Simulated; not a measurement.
All numbers below come from an electronic-structure code, DFT PBE, scalar-relativistic, plane waves, PAW. All cells share a 420 eV cutoff and Γ-centred k meshes spaced at most 0.3 Å⁻¹ (0.19 for metals, 2π included).

All energies are static (0 K, no zero-point motion). The comparison covers the computed candidates alone. The k mesh leaves about 4 meV/atom of noise in metals. No run is spin-polarised.

5 distinct structures were compared, and only named types are asked about.

Which is lower for Ba₂N, the anti-anatase or the anti-fluorite structure, and by how much?

The anti-anatase structure, by 279 meV/atom. It takes 34.5 Å³/atom against 26.9.

Which is lower for Ba₂N, the anti-cadmium chloride or the anti-anatase structure, and by how much?

The anti-cadmium chloride structure, by 105 meV/atom. It takes 35.5 Å³/atom against 34.5.

Which is lower for Ba₂N, the anti-fluorite or the anti-cadmium chloride structure, and by how much?

The anti-cadmium chloride structure, by 384 meV/atom. It takes 35.5 Å³/atom against 26.9.

Wall-clock times, where recorded: PBE relaxation (2 atoms), 25 s; PBE cell relaxation (7 runs), 27 s to 5.2 min each. They ran on one thread of Intel Xeon Platinum 8488C (Sapphire Rapids) or Intel Xeon at 2.7 GHz (where recorded). Each time covers all that its run computed. Some hosts were shared, and the program was a development build.
